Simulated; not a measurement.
## Convergence notes, G0W0 on CsCl (Fm-3m)

CsCl (Fm-3m) from a database of computed structures, relaxed with r2SCAN; one-shot G0W0 without spin-orbit coupling. No spin polarisation and no zero-point or thermal motion.

```
CELL_PARAMETERS angstrom
0.00000 3.50210 3.50210
3.50210 0.00000 3.50210
3.50210 3.50210 0.00000
ATOMIC_POSITIONS crystal
Cs 0.00000 0.00000 0.00000
Cl 0.50000 0.50000 0.50000
```

Gaps are read over the mesh points alone. G0W0 here is at a finite number of bands, screening cutoff and k mesh, not at the basis limit.
```tsv
start	potentials	frequency model	mesh	empty bands	screening cutoff (eV)	Kohn-Sham gap (eV)	G0W0 gap (eV)	rough cost
PBE	PAW	contour deformation	4×4×4	139	80	4.93	7.22	40 core-seconds
PBE	PAW	contour deformation	4×4×4	323	140	4.93	7.40	3 core-minutes
PBE	PAW	contour deformation	4×4×4	593	210	4.93	7.50	16 core-minutes
HSE06	PAW	contour deformation	4×4×4	323	140	6.17	7.97	9 core-minutes
LDA	PAW	contour deformation	4×4×4	323	140	4.49	7.28	3 core-minutes
r2SCAN	PAW	contour deformation	4×4×4	323	140	5.49	7.71	4 core-minutes
PBE	PAW	Godby-Needs pole	4×4×4	323	140	4.93	7.40	5 core-minutes
PBE	PAW	contour deformation	6×6×6	139	80	4.93	7.22	4 core-minutes
PBE	norm-conserving	contour deformation	4×4×4	323	140	4.92	7.40	5 core-minutes
```

Over the mesh points the PBE gap of 4.93 eV becomes a quasiparticle gap of 7.50 eV (X to Γ), a change of +2.57 eV. Renormalisation factors Z lie between 0.79 and 0.87.

Raising bands and cutoff together moves the gap by +0.18 eV (80 to 140 eV), then +0.10 eV (140 to 210 eV); the last step is still large, so the basis limit isn't reached. Starting from HSE06 (6.17 eV against PBE's 4.93 eV) gives 7.97 eV, +0.57 eV from G0W0@PBE at the same screening cutoff. Starting from LDA (4.49 eV against PBE's 4.93 eV) gives 7.28 eV, -0.12 eV from G0W0@PBE at the same screening cutoff. Starting from r2SCAN (5.49 eV against PBE's 4.93 eV) gives 7.71 eV, +0.31 eV from G0W0@PBE at the same screening cutoff. The Godby-Needs plasmon pole differs from contour deformation by 0.00 eV. A 6×6×6 mesh in place of 4×4×4 changes the opening over PBE by 0.00 eV (the gap on the mesh by 0.00 eV). Norm-conserving potentials (wave cutoff 789 eV against 420 eV) shift the quasiparticle gap by 0.00 eV and the PBE gap by -0.01 eV. r2SCAN runs take a wave cutoff of 500 eV.

Hardware used for the timed runs behind this: 4 threads of Arm Neoverse N1. The hosts were shared, and the program was a development build.
